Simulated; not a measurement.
## Zr2Ni under pressure: fit and missing row

Zr2Ni, I4/mcm, a = 6.421 Å, c = 5.147 Å. The structure is a COD entry; whether it is the stable form wasn't checked. The program: PBEsol, PAW, 420 eV, Γ-centred 10×10×10 mesh on 6 atoms, Gaussian smearing 0.10 eV; no spin polarisation. Cell and atoms are relaxed at each pressure, and no other structure is tried, so the rows at high pressure may lie past a change of phase.

| V (Å³/atom) | P (GPa) |
| --- | --- |
| 12.444 | 89.96 |
| 13.876 | 50.05 |
| 15.277 | 25.04 |
| 16.329 | 12.04 |
| 17.175 | 4.02 |
| 17.551 | 1.01 |
| 17.687 | 0.00 |
| ? | -1.02 |

Q: Take V0 = 17.687 Å³/atom, fit the third-order Birch–Murnaghan form to the other rows, and predict the missing volume.

A: With the Eulerian strain f = ½[(V0/V)^(2/3) − 1] and y = P/[3f(1 + 2f)^(5/2)], the form is the line y = B0 + 1.5 B0 (B0′ − 4) f. Rows (f, y): 0.13207, 126.4; 0.08780, 126.8; 0.05129, 127.5; 0.02735, 128.4; 0.00989, 129.0; 0.00258, 128.8. Means f = 0.05183, y = 127.82; Σ(Δf)² = 0.01252, ΣΔfΔy = -0.2624; the slope is their ratio. y = 128.9 − 20.97 f GPa, so B0 = 128.9 GPa and B0′ = 4 + 2 × (-20.97)/(3 × 128.9) = 3.89. P = -1.02 GPa is met at f = -0.00267 (y = 128.96), so V = V0 (1 + 2f)^(−3/2) = 17.830 Å³/atom. The run gave 17.827 Å³/atom, so the fit is 0.003 Å³/atom too high, within the rms miss on the fitted rows (0.003 Å³/atom).

Time and hardware: 8 of the runs behind this (inputs of 6 atoms) took 2.4 to 6.9 min of wall time each (median 2.8 min), on one thread of Arm Neoverse N1 or Arm Neoverse V1. Of these: PBEsol cell relaxation, 6.9 min. Launch command: `dft run input.yaml --threads 1 --pin off --max-ram 2560MiB --backend cpu --events-out ev --progress --plain --runs-dir out`. The hosts were shared, so the times are rough. The program was a development build.
